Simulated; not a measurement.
Al-27 fingerprints of the forms of Na4Al3Si3ClO12

Level of theory: DFT, r2SCAN, plane waves and PAW, scalar-relativistic, 500 eV cutoff. Q(Al-27) = 146.6 mb, I = 5/2. The cells come from the Materials Project (computed, not necessarily observed phases), with the atoms as given. Calculated pressures reach 3 GPa in size and forces 0.4 eV/Å in them. Spin–orbit coupling is left out.

**Question.** Rank the structures by their largest Al-27 |C_Q|, smallest first.
A. P-43n, 46 atoms in the cell run; Al site: 4 O at 1.74 Å
B. C2, 23 atoms in the cell run; Al sites: (1) 4 O at 1.73–1.77 Å. (2) 4 O at 1.72–1.79 Å.

**Answer.** A (1.07 MHz), B (5.89 MHz).

Of two timed runs behind this (inputs of 23 to 46 atoms), the shorter took 3.2 min of wall time and the longer 3.8 min, on one thread of Arm Neoverse V1. The hosts were shared, so the times are rough. The program was a development build.
